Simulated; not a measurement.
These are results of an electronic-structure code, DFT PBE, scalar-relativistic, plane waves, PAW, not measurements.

Levels along Γ–M–K–Γ–A–L–H–A | L–M | H–K, in eV from the Fermi level, sorted by energy at each point. Points in fractions of the primitive reciprocal vectors: Γ (0.000 0.000 0.000), M (0.500 0.000 0.000), K (0.333 0.333 0.000), A (0.000 0.000 0.500), L (0.500 0.000 0.500), H (0.333 0.333 0.500).
```
point  k (1/Å, with 2π)  band 82  band 83  band 84  band 85  band 86  band 87  band 88
    Γ             0.000    -0.14    -0.09    -0.09    -0.08     0.14     0.14     0.24
    -             0.151    -0.15    -0.13    -0.11    -0.09     0.04     0.04     0.13
    -             0.302    -0.28    -0.28    -0.11    -0.01     0.01     0.03     0.14
    -             0.453    -0.47    -0.34    -0.21    -0.09     0.09     0.16     0.17
    -             0.605    -0.86    -0.26    -0.06    -0.06     0.20     0.21     0.32
    M             0.756    -1.04    -0.17    -0.04     0.04     0.19     0.34     0.35
    -             0.843    -1.06    -0.20    -0.12     0.06     0.06     0.32     0.36
    -             0.930    -1.11    -0.27    -0.25    -0.10     0.04     0.17     0.29
    -             1.018    -1.14    -0.37    -0.36    -0.23    -0.09    -0.02     0.22
    -             1.105    -1.06    -0.43    -0.42    -0.28    -0.21    -0.21     0.17
    K             1.192    -1.01    -0.41    -0.41    -0.36    -0.27    -0.27     0.16
    -             1.367    -1.14    -0.42    -0.28    -0.22    -0.19    -0.10     0.24
    -             1.541    -0.78    -0.26    -0.22    -0.14    -0.06     0.04     0.17
    -             1.716    -0.32    -0.31    -0.10    -0.09    -0.02     0.07     0.08
    -             1.890    -0.17    -0.14    -0.12    -0.09     0.01     0.04     0.13
    Γ             2.065    -0.14    -0.09    -0.09    -0.08     0.14     0.14     0.24
    -             2.144    -0.18    -0.09    -0.09    -0.04     0.13     0.13     0.23
    -             2.224    -0.10    -0.08    -0.08     0.07     0.11     0.11     0.24
    -             2.304    -0.07    -0.02    -0.02     0.09     0.09     0.23     0.23
    -             2.384    -0.05     0.01     0.01     0.08     0.08     0.16     0.16
    A             2.463    -0.02    -0.02    -0.02     0.11     0.11     0.11     0.11
    -             2.615    -0.14    -0.09    -0.09     0.01     0.01     0.12     0.12
    -             2.766    -0.42    -0.21    -0.21    -0.10    -0.10     0.04     0.04
    -             2.917    -0.61    -0.34    -0.34    -0.18    -0.18    -0.11    -0.11
    -             3.068    -0.65    -0.47    -0.47    -0.15    -0.15    -0.04    -0.04
    L             3.219    -0.64    -0.49    -0.49    -0.10    -0.10     0.04     0.04
    -             3.306    -0.65    -0.51    -0.51    -0.17    -0.17     0.10     0.10
    -             3.394    -0.67    -0.56    -0.56    -0.26    -0.26     0.19     0.19
    -             3.481    -0.69    -0.64    -0.64    -0.35    -0.35     0.14     0.14
    -             3.568    -0.84    -0.63    -0.63    -0.41    -0.41     0.10     0.10
    H             3.655    -0.98    -0.61    -0.61    -0.43    -0.43     0.08     0.08
    -             3.830    -0.74    -0.65    -0.65    -0.37    -0.37     0.06     0.06
    -             4.004    -0.68    -0.45    -0.45    -0.28    -0.28    -0.07    -0.07
    -             4.179    -0.52    -0.20    -0.20    -0.14    -0.14    -0.07    -0.07
    -             4.354    -0.18    -0.10    -0.10    -0.01    -0.01     0.11     0.11
    A             4.528    -0.02    -0.02    -0.02     0.11     0.11     0.11     0.11
    L             4.528    -0.64    -0.49    -0.49    -0.10    -0.10     0.04     0.04
    -             4.608    -0.63    -0.45    -0.40    -0.11    -0.04     0.06     0.07
    -             4.688    -0.78    -0.32    -0.32    -0.06     0.05     0.13     0.16
    -             4.767    -0.93    -0.24    -0.23     0.03     0.11     0.21     0.32
    -             4.847    -1.02    -0.19    -0.13     0.10     0.13     0.29     0.38
    M             4.927    -1.04    -0.17    -0.04     0.04     0.19     0.34     0.35
    H             4.927    -0.98    -0.61    -0.61    -0.43    -0.43     0.08     0.08
    -             5.006    -0.83    -0.60    -0.60    -0.54    -0.28     0.06     0.06
    -             5.086    -0.81    -0.57    -0.57    -0.54    -0.13    -0.01    -0.01
    -             5.166    -0.90    -0.53    -0.53    -0.45    -0.10    -0.10     0.01
    -             5.246    -0.98    -0.46    -0.46    -0.38    -0.21    -0.21     0.12
    K             5.325    -1.01    -0.41    -0.41    -0.36    -0.27    -0.27     0.16
```

The cell has space group P6_3/mmc, 12 atoms and 172 electrons in the valence of the PAW potentials, and holds 2 elements, among them Ta; it is relaxed at this level.

Cutoff 420 eV, k mesh 12×12×6. No spin polarisation.

Task: Which material gives these bands?

Result: TaMn$_{2}$, conventional cell a = 4.800 Å, b = 4.800 Å, c = 7.879 Å, α = 90.00°, β = 90.00°, γ = 120.00°. Other compounds weren't ruled out.

Spin-orbit coupling is left out, which matters for the bands of heavy elements. Spin polarisation was left out, and a magnetic state may lie lower.

It was relaxed from a Materials Project cell.

Wall time of the runs with 12 atoms in the input, where recorded: PBE single point, 74 s; PBE cell relaxation, 2.4 min. They ran on 4 threads of Intel Xeon at 2.7 GHz. Launch command: `dft run input.yaml --threads 4 --pin off --max-ram 8192MiB --backend cpu --events-out ev --progress --plain --runs-dir out`. The times give a sense of scale, and aren't a controlled comparison. The hosts were shared with other jobs. The program was a development build.
